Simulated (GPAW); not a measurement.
# GaP (F-43m) in GPAW: a series of runs

One crystal, GaP, is run at these levels: mBEEF, RPBE+D3(BJ), PBEsol, LDA; tasks: equation of state, band structure, one-shot levels of the hybrid HSE06.

Program: GPAW 26.7.0. These are calculated values, not measurements. Logs are shortened: lines on timing, memory, paths and dates and some standing lists are left out, and cuts for length are marked. The log counts tension as positive stress, the text compression.

**What was measured.**

From “Phosphorous dimerization in GaP at high pressure”, 2017, arxiv:1709.06667, for a bulk crystal of GaP: bulk modulus 87.5 ± 0.6 GPa.

“Stacking defects in GaP nanowires: Electronic structure and optical properties”, 2018, arxiv:1810.01194 quotes, for a bulk crystal of GaP at 10 K: band gap 2.34 eV (indirect).

The results are compared with them further down.

## (1) The structure

Symmetry: F-43m, No. 216, cubic system. Conventional cell: a = 5.451 Å, b = 5.451 Å, c = 5.451 Å, α = 90.00°, β = 90.00°, γ = 90.00°. Ga (site symmetry -43m) has 4 P at 2.36 Å as nearest neighbours. Around P (site symmetry -43m) lie 4 Ga at 2.36 Å.

## (2) Equation of state, mBEEF

Input file run.py:

```python
import spglib
from ase import Atoms
from ase.eos import EquationOfState
from ase.io import Trajectory, read
from ase.units import GPa
from gpaw import GPAW, PW

atoms = read('GaP.cif')
cell, positions, numbers = spglib.find_primitive(
    (atoms.cell[:], atoms.get_scaled_positions(), atoms.numbers), symprec=1e-4)
atoms = Atoms(numbers, cell=cell, scaled_positions=positions, pbc=True)

traj = Trajectory('eos.traj', 'w')
volumes, energies = [], []
for x in [0.94, 0.96, 0.98, 1.0, 1.02, 1.04, 1.06]:
    a = atoms.copy()
    a.set_cell(atoms.cell * x**(1 / 3), scale_atoms=True)
    calc = GPAW(mode=PW(600),
                xc='mBEEF',
                kpts={'size': (8, 8, 8), 'gamma': True},
                occupations={'name': 'fermi-dirac', 'width': 0.05},
                nbands=11,
                convergence={'density': 1e-05, 'energy': 1e-05},
                maxiter=150,
                txt=f'eos-{x:.2f}.txt')
    a.calc = calc
    energies.append(a.get_potential_energy(force_consistent=True))
    volumes.append(a.get_volume())
    p = -a.get_stress()[:3].mean() / GPa
    calc.write(f'eos-{x:.2f}.gpw')
    traj.write(a)
    print(f'{x:.2f} {volumes[-1]:10.4f} A^3 {energies[-1]:14.6f} eV {p:9.3f} GPa', flush=True)

v0, e0, B = EquationOfState(volumes, energies, eos='birchmurnaghan').fit()
print(f'V0 = {v0:.4f} A^3, E0 = {e0:.6f} eV, B0 = {B / GPa:.2f} GPa')
```

Input file GaP.cif:

```cif
data_GaP
_cell_length_a 5.45050000
_cell_length_b 5.45050000
_cell_length_c 5.45050000
_cell_angle_alpha 90.00000000
_cell_angle_beta 90.00000000
_cell_angle_gamma 90.00000000
_space_group_name_H-M_alt 'F-43m'
_space_group_name_Hall 'F -4 2 3'
_space_group_IT_number 216
loop_
_space_group_symop_operation_xyz
'x,y,z'
'y,-x,-z'
'-x,-y,z'
'-y,x,-z'
'x,-y,-z'
'y,x,z'
'-x,y,-z'
'-y,-x,z'
'z,x,y'
'-z,y,-x'
'z,-x,-y'
'-z,-y,x'
'-z,x,-y'
'z,y,x'
'-z,-x,y'
'z,-y,-x'
'y,z,x'
'-x,-z,y'
'-y,z,-x'
'x,-z,-y'
'-y,-z,x'
'x,z,y'
'y,-z,-x'
'-x,z,-y'
'x,y+1/2,z+1/2'
'y,-x+1/2,-z+1/2'
'-x,-y+1/2,z+1/2'
'-y,x+1/2,-z+1/2'
'x,-y+1/2,-z+1/2'
'y,x+1/2,z+1/2'
'-x,y+1/2,-z+1/2'
'-y,-x+1/2,z+1/2'
'z,x+1/2,y+1/2'
'-z,y+1/2,-x+1/2'
'z,-x+1/2,-y+1/2'
'-z,-y+1/2,x+1/2'
'-z,x+1/2,-y+1/2'
'z,y+1/2,x+1/2'
'-z,-x+1/2,y+1/2'
'z,-y+1/2,-x+1/2'
'y,z+1/2,x+1/2'
'-x,-z+1/2,y+1/2'
'-y,z+1/2,-x+1/2'
'x,-z+1/2,-y+1/2'
'-y,-z+1/2,x+1/2'
'x,z+1/2,y+1/2'
'y,-z+1/2,-x+1/2'
'-x,z+1/2,-y+1/2'
'x+1/2,y,z+1/2'
'y+1/2,-x,-z+1/2'
'-x+1/2,-y,z+1/2'
'-y+1/2,x,-z+1/2'
'x+1/2,-y,-z+1/2'
'y+1/2,x,z+1/2'
'-x+1/2,y,-z+1/2'
'-y+1/2,-x,z+1/2'
'z+1/2,x,y+1/2'
'-z+1/2,y,-x+1/2'
'z+1/2,-x,-y+1/2'
'-z+1/2,-y,x+1/2'
'-z+1/2,x,-y+1/2'
'z+1/2,y,x+1/2'
'-z+1/2,-x,y+1/2'
'z+1/2,-y,-x+1/2'
'y+1/2,z,x+1/2'
'-x+1/2,-z,y+1/2'
'-y+1/2,z,-x+1/2'
'x+1/2,-z,-y+1/2'
'-y+1/2,-z,x+1/2'
'x+1/2,z,y+1/2'
'y+1/2,-z,-x+1/2'
'-x+1/2,z,-y+1/2'
'x+1/2,y+1/2,z'
'y+1/2,-x+1/2,-z'
'-x+1/2,-y+1/2,z'
'-y+1/2,x+1/2,-z'
'x+1/2,-y+1/2,-z'
'y+1/2,x+1/2,z'
'-x+1/2,y+1/2,-z'
'-y+1/2,-x+1/2,z'
'z+1/2,x+1/2,y'
'-z+1/2,y+1/2,-x'
'z+1/2,-x+1/2,-y'
'-z+1/2,-y+1/2,x'
'-z+1/2,x+1/2,-y'
'z+1/2,y+1/2,x'
'-z+1/2,-x+1/2,y'
'z+1/2,-y+1/2,-x'
'y+1/2,z+1/2,x'
'-x+1/2,-z+1/2,y'
'-y+1/2,z+1/2,-x'
'x+1/2,-z+1/2,-y'
'-y+1/2,-z+1/2,x'
'x+1/2,z+1/2,y'
'y+1/2,-z+1/2,-x'
'-x+1/2,z+1/2,-y'
loop_
_atom_site_label
_atom_site_type_symbol
_atom_site_symmetry_multiplicity
_atom_site_Wyckoff_symbol
_atom_site_fract_x
_atom_site_fract_y
_atom_site_fract_z
_atom_site_occupancy
Ga1 Ga 4 a 0.0000000000 0.0000000000 0.0000000000 1
P1 P 4 c 0.2500000000 0.2500000000 0.2500000000 1
```

Potentials or basis: GPAW PAW data sets (gpaw-data 1.2.1), pw.

Run with:

```bash
$ OMP_NUM_THREADS=1 python run.py
```

Output:

```text
__  _  _
 | _ |_)|_||  |
 |__||  | ||/\| - 26.7.0

Input parameters:
  mode=PW(ecut=600.0),
  convergence={'density': 1e-05, 'energy': 1e-05},
  kpts=MonkhorstPack(size=(8, 8, 8), gamma=True),
  maxiter=150,
  nbands=11,
  occupations=Occupations(name='fermi-dirac', width=0.05),
  xc=XC(name='mBEEF')

Diagonalizing LCAO Hamiltonian
Converting LCAO to pw mode

           P

       Ga

Atoms  # Å, Bohr magnetons
|   | symbol |        x |        y |        z |    initial magnetic moments |
|---|--------|----------|----------|----------|-----------------------------|
| 0 |     Ga | 0.000000 | 0.000000 | 0.000000 | ( 0.0000,  0.0000,  0.0000) |
| 1 |      P | 1.334809 | 1.334809 | 1.334809 | ( 0.0000,  0.0000,  0.0000) |

Unit cell  # Å
| periodic |        x |        y |        z |  lengths |    angles |
|----------|----------|----------|----------|----------|-----------|
|      yes | 0.000000 | 2.669617 | 2.669617 | 3.775409 | 60.000000 |
|      yes | 2.669617 | 0.000000 | 2.669617 | 3.775409 | 60.000000 |
|      yes | 2.669617 | 2.669617 | 0.000000 | 3.775409 | 60.000000 |

Number of symmetries: 24
Symmetry operations  # r_c * U_cc + t_c -> r_c
|    | kind |            matrix            |
|----|------|------------------------------|
|  0 |  E   |  1, 0, 0,  0, 1, 0,  0, 0, 1 |
|  1 |  σ   |  1, 0, 0,  0, 0, 1,  0, 1, 0 |
|  2 |  σ   |  1, 0,-1,  0, 1,-1,  0, 0,-1 |
|  3 |  C3  |  1, 0,-1,  0, 0,-1,  0, 1,-1 |
|  4 |  C3  |  1,-1, 0,  0,-1, 1,  0,-1, 0 |
|  5 |  σ   |  1,-1, 0,  0,-1, 0,  0,-1, 1 |
|  6 |  σ   |  0, 1, 0,  1, 0, 0,  0, 0, 1 |
|  7 |  C3  |  0, 1, 0,  0, 0, 1,  1, 0, 0 |
|  8 |  C2  |  0, 1,-1,  1, 0,-1,  0, 0,-1 |
|  9 |  S4  |  0, 1,-1,  0, 0,-1,  1, 0,-1 |
| 10 |  C3  |  0, 0, 1,  1, 0, 0,  0, 1, 0 |
| 11 |  σ   |  0, 0, 1,  0, 1, 0,  1, 0, 0 |
| 12 |  S4  |  0, 0,-1,  1, 0,-1,  0, 1,-1 |
| 13 |  C3  |  0, 0,-1,  0, 1,-1,  1, 0,-1 |
| 14 |  S4  |  0,-1, 1,  1,-1, 0,  0,-1, 0 |
| 15 |  C2  |  0,-1, 1,  0,-1, 0,  1,-1, 0 |
| 16 |  C3  |  0,-1, 0,  1,-1, 0,  0,-1, 1 |
| 17 |  S4  |  0,-1, 0,  0,-1, 1,  1,-1, 0 |
| 18 |  S4  | -1, 1, 0, -1, 0, 1, -1, 0, 0 |
| 19 |  C3  | -1, 1, 0, -1, 0, 0, -1, 0, 1 |
| 20 |  C3  | -1, 0, 1, -1, 1, 0, -1, 0, 0 |
| 21 |  S4  | -1, 0, 1, -1, 0, 0, -1, 1, 0 |
| 22 |  σ   | -1, 0, 0, -1, 1, 0, -1, 0, 1 |
| 23 |  C2  | -1, 0, 0, -1, 0, 1, -1, 1, 0 |

BZ-sampling:
  Number of BZ points: 512
  Number of IBZ points: 29

  Monkhorst-Pack size: [8, 8, 8]
  Monkhorst-Pack shift: [0.0625, 0.0625, 0.0625]

K-points  # in reciprocal-cell coordinates
|     |                                coordinates |     weight |
|-----|--------------------------------------------|------------|
|   0 | (  0.00000000,   0.00000000,   0.00000000) | 0.00195312 |
|   1 | (  0.12500000,   0.12500000,   0.00000000) | 0.01171875 |
|   2 | (  0.12500000,   0.12500000,   0.12500000) | 0.01562500 |
|   3 | (  0.25000000,   0.12500000,   0.12500000) | 0.02343750 |
|   4 | (  0.25000000,   0.25000000,   0.00000000) | 0.01171875 |
|   5 | (  0.25000000,   0.25000000,   0.12500000) | 0.04687500 |
|   6 | (  0.25000000,   0.25000000,   0.25000000) | 0.01562500 |
|   7 | (  0.37500000,   0.25000000,  -0.37500000) | 0.04687500 |
|   8 | (  0.37500000,   0.25000000,   0.12500000) | 0.04687500 |
|   9 | (  0.37500000,   0.25000000,   0.25000000) | 0.04687500 |
| ... |                                            |            |
|  28 | (  0.50000000,   0.50000000,   0.50000000) | 0.00781250 |

Plane wave coefficients: 1287
Cutoff: 600.0 eV

Spin-components: 1 (collinear spins)
Bands:           11
Projectors:      10
Spin-degeneracy: 2
Datatype:        complex128

Parallelization:
  kpt:    1
  domain: 1
  band:   1

Density:
  Valence electrons: 8.0
  Components: 1
  Grid points: [24 24 24]
  Charge: 0.0  # |e|

Potential:
  Grid points: [24 24 24]

species:
  Ga:
    name:    Gallium
    Z:       31.0
    valence: 3
    core:    28
    charge:  0.0  # [|e|]
    compensation charges:
      type: gauss
      rc: 0.37  # [Å]
      lmax: 2
    cutoffs:
      filter: 2.06  # [Å]
      core: 4.17  # [Å]
    projectors
    | kind |    occ | energy [eV] | rcut [Å] |
    |------|--------|-------------|----------|
    |   4s |  2.000 |      -8.945 |    1.164 |
    |   4p |  1.000 |      -2.580 |    1.164 |
    |    s |        |      18.266 |    1.164 |
    |    p |        |      24.631 |    1.164 |
    |    d |        |       0.000 |    1.164 |

    Using partial waves for Ga as LCAO basis

  P:
    name:    Phosphorus
    Z:       15.0
    valence: 5
    core:    10
    charge:  0.0  # [|e|]
    compensation charges:
      type: gauss
      rc: 0.30  # [Å]
      lmax: 2
    cutoffs:
      filter: 1.69  # [Å]
      core: 1.81  # [Å]
    projectors
    | kind |    occ | energy [eV] | rcut [Å] |
    |------|--------|-------------|----------|
    |   3s |  2.000 |     -13.968 |    0.953 |
    |   3p |  3.000 |      -5.506 |    0.953 |
    |    s |        |      13.244 |    0.953 |
    |    p |        |      21.705 |    0.953 |
    |    d |        |       0.000 |    0.953 |

    Using partial waves for P as LCAO basis

Reference energy: -62187.585188  # eV

eigensolver:
  PPCG
  Converge bands: occupied
  niter=2

density mixing:
  MSR1-Mixer
  Pratt-step length: 0.05
  Maximum mixing coefficient: 0.75
  Old densities: 10
  SVD Regularization: 0.005
  Good broyden scale: 1.0
  Trust region scale: 1.0
  Backstep threshold: 4.0
  History deletion threshold: 6.0
  Fourier metric: weight=20.0, sigma=0.015

occupation numbers:
  Fermi-Dirac:
    width: 0.0500  # eV

poisson solver:
  ecut: 4800.0  # eV

xc functional:
  name: mBEEF with 2 nearest neighbor stencil

convergence criteria:
[... 6 lines left out ...]
|iter     | |      energy | eigst |  dens |
|---------|-|-------------|-------|-------|
|iter:   1| |  -99.067699 | -0.25 |       |
|iter:   2| |  -95.440135 | -1.37 | -0.87 |
|iter:   3| |-832688.035546 | +5.58 | -0.87 |
|iter:   4| |  -92.548471 | +2.20 | +2.14 |
|iter:   5| |  -95.655922 | +0.56 | -0.59 |
|iter:   6| |  -95.541387 | -1.32 | -1.45 |
|iter:   7| |  -95.544705 | -2.78 | -1.66 |
|iter:   8| |  -95.544266 | -3.95 | -2.06 |
|iter:   9| |  -95.544101 | -4.47 | -2.30 |
|iter:  10| |  -95.544103 | -4.78 | -2.65 |
|iter:  11| |  -95.544125c| -5.85 | -3.28 |
|iter:  12| |  -95.544131c| -6.17 | -3.60 |
|iter:  13| |  -95.544132c| -7.41c| -4.03 |
|iter:  14| |  -95.544132c| -8.58c| -4.41 |
|iter:  15| |  -95.544132c| -7.50c| -4.68 |
|iter:  16| |  -95.544132c| -8.42c| -5.55c|

Converged in 16 steps
Energy contributions relative to reference atoms: (reference = -62187.585188)

Energy contributions:
  Kinetic:          33.969865
  Coulomb:         -28.983607
  Zero:             -0.020431
  External:          0.000000
  Xc:             -100.509958
  Entropy:          -0.000000
  Spinorbit:         0.000000
  ----------------------------
  Free energy:     -95.544132
  Extrapolated:    -95.544132

dipole moment: (-16.642234, -16.642234, -16.642234)  # |e|*Ang

Fermi level: 6.169
Eigenvalues  # (at kpt = [0.000, 0.000, 0.000])
| band index |      eig [eV] | occ [0-2] |
|------------|---------------|-----------|
|          0 |        -8.308 |     2.000 |
|          1 |         5.072 |     2.000 |
|          2 |         5.072 |     2.000 |
|          3 |         5.072 |     2.000 |
|          4 |         8.170 |     0.000 |
|          5 |         9.410 |     0.000 |
|          6 |         9.410 |     0.000 |
|          7 |         9.410 |     0.000 |
|          8 |        15.299 |     0.000 |
|          9 |        15.299 |     0.000 |
|         10 |        15.302 |     0.000 |

Gap: 2.093 eV
Transition (v -> c):
  (s=0, k=0, n=3, [0.00, 0.00, 0.00]) -> (s=0, k=12, n=4, [0.38, 0.38, 0.00])
Direct/indirect transitions are different
Direct gap: 3.098 eV
Transition at: (s=0, k=0, n=3, [0.00, 0.00, 0.00])

Stress tensor  # eV/Ang^3
|         x |         y |         z |
|-----------|-----------|-----------|
| -0.053520 |  0.000000 |  0.000000 |
|  0.000000 | -0.053520 |  0.000000 |
|  0.000000 |  0.000000 | -0.053520 |

# Writing to eos-0.94.gpw (mode='')
```

Run time: 4.5 min. Hardware: 1 thread of Intel Xeon at 2.60GHz (Ice Lake), shared host; peak memory 0.65 GiB.

Results:

| Quantity | Value |
| --- | --- |
| Equilibrium volume | 20.62 Å³/atom (rough: see the caveat) |
| Bulk modulus | 89 GPa (rough) |

Energy against volume, from the lowest point:
| volume (Å³/atom) | energy (meV/atom) |
| --- | --- |
| 19.026 | 39.77 |
| 19.431 | 21.29 |
| 19.836 | 8.92 |
| 20.240 | 2.01 |
| 20.645 | 0.00 |
| 21.050 | 2.38 |
| 21.455 | 8.70 |

Caveat: the data sets keep Ga 3d, Li 1s and Be 1s frozen, and some such compounds lay over 1.5 % in volume off other programs; the PAW data sets were made with another functional, which shifts forces and pressure a little.

(Continued in part 2 of 3.)
